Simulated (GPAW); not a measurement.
TaS2, 3 atoms in the cell. It takes space group P-3m1 (No. 164, trigonal). The conventional cell has a = 3.350 Å, b = 3.350 Å, c = 5.860 Å, α = 90.00°, β = 90.00°, γ = 120.00°. Ta (site symmetry -3m) is surrounded by 6 S at 2.43 Å. S (site symmetry 3m) is surrounded by 3 Ta at 2.43 Å. 

* Program: GPAW 26.7.0
* Task: relaxation of cell and atoms
* Functional: RPBE
* Dispersion: D3(BJ)
* Potentials or basis: the program's PAW data sets (release 1.2.1) made for this functional
* Cutoff: 600 eV
* Basis: pw
* k mesh: 7 × 7 × 4
* Occupations: fermi-dirac, width 0.05 eV
* Spin: no spin polarisation
* Maxiter: 150
* Optimizer: LBFGS
* Fmax: 0.01 eV/Å
* Max steps: 100

Potentials or basis: the program's PAW data sets (release 1.2.1) made for this functional, pw.

Command:

```sh
$ OMP_NUM_THREADS=1 python run.py
```

Hardware: 1 thread of Arm Neoverse N1, with other jobs on the host.

Q: Estimate the wall time of this run.

A: It took 6.2 min on 1 thread of Arm Neoverse N1 (shared host), peak memory 0.31 GiB. Counts: scf iterations 109, plane waves 1931, bands 25, k points 28, ion steps 11.
